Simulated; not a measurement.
MnCdSe2: pressure against volume

MnCdSe2, P3m1, a = 4.290 Å, c = 6.950 Å. The structure is a Materials Project entry; whether it is the stable form wasn't checked. The program: PBE, PAW, 420 eV, Γ-centred 9×9×6 mesh on 4 atoms, Gaussian smearing 0.01 eV; collinear spin, largest moment 4.2 μB. Shape and atoms are relaxed at each volume; pressure is positive in compression.

```
V (Å³/atom) P (GPa)
     25.203     5.46
     26.034     3.32
     26.865     1.51
     27.696    -0.02
     28.527        ?
     29.358    -2.44
     30.466    -3.67
```

**Question.** Take V0 = 27.696 Å³/atom, count pressures from its P0 = -0.02 GPa, fit the third-order Birch–Murnaghan form to the other rows, and predict the missing pressure.

**Answer.** With the Eulerian strain f = ½[(V0/V)^(2/3) − 1] and y = (P − P0)/[3f(1 + 2f)^(5/2)], the form is the line y = B0 + 1.5 B0 (B0′ − 4) f. Rows (f, y): 0.03245, 48.1; 0.02106, 47.7; 0.01026, 47.2; -0.01905, 46.7; -0.03079, 46.3. Means f = 0.002786, y = 47.200; Σ(Δf)² = 0.002874, ΣΔfΔy = 0.07697; the slope is their ratio. y = 47.13 + 26.78 f GPa, so B0 = 47.1 GPa and B0′ = 4 + 2 × (26.78)/(3 × 47.13) = 4.38. At V = 28.527, f = -0.00976, y = 46.87 and P = -1.33 GPa. The run gave -1.33 GPa, the same to the digits shown.

The cell holds one magnetic atom, so it can only be ferromagnetic; an antiferromagnetic order may lie lower.

Wall times with 4 atoms in the input, where recorded: PBE fixed-volume relaxation (6 runs), 93 s to 2.5 min each; PBE cell relaxation, 2.3 min. They ran on one thread (processor not recorded). The times give a sense of scale, and aren't a controlled comparison. The program was a development build.
